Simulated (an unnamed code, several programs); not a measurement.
KSrCO₃F (from a published structure), relaxed with PBE in the unnamed code (plane waves, PAW): the symmetry is P-6m2 (No. 187, hexagonal); a = 5.321 Å, c = 4.757 Å in the conventional setting, 16.67 Å³ an atom. Around K lie 6 O at 2.97 Å and 3 F at 3.07 Å; around Sr lie 2 F at 2.38 Å and 6 O at 2.67 Å; around C lie 3 O at 1.30 Å; around O lie 1 C at 1.30 Å and 2 Sr at 2.67 Å and 2 K at 2.97 Å; around F lie 2 Sr at 2.38 Å and 3 K at 3.07 Å. The cell was then scaled with its shape and fractional coordinates held, which makes it stiffer than a relaxed compression. No spin polarisation; the structure comes from an open crystallographic database, the properties from the calculation.

```tsv
V (Å³/atom)	E (meV/atom)
15.667	17.35
16.167	4.13
16.667	0.00
17.667	14.01
```

Task: Pass a cubic E = c₀ + c₁u + c₂u² + c₃u³, with u = V − 16.542 Å³, through these points.

Result: c₀ = 0.25, c₁ = -4.001, c₂ = 16.305, c₃ = -1.6667 (meV and Å³).

Task: Where is the minimum, and what bulk modulus follows?

Result: dE/du = 0 at u = +0.125, so V₀ = 16.67 Å³. B = V₀ d²E/dV² = 16.67 × (2c₂ + 6c₃u) = 16.67 × 31.359 = 523 meV/Å³, and 1 meV/Å³ is 0.16022 GPa: 84 GPa. A third-order Birch-Murnaghan fit to all five points gives 16.67 Å³ and 83 GPa.

Task: Predict the energy and the pressure at the withheld volume, 17.167 Å³.

Result: With u = +0.625: E ≈ 3.71 meV and P = −dE/dV ≈ -2.31 GPa. The run gives 3.68 meV and, from its stress, -2.30 GPa.

Run times: 5 of the runs behind this (PBE single point; inputs of 7 atoms) took 4.6 to 5.1 s of wall time each (median 5 s), on 2 threads of Arm Neoverse V1. Launch command: `dft run input.yaml --threads 2 --pin off --max-ram 3686MiB --backend cpu --events-out ev --progress --plain --runs-dir out`. The hosts were shared, and the unnamed code was a development build.
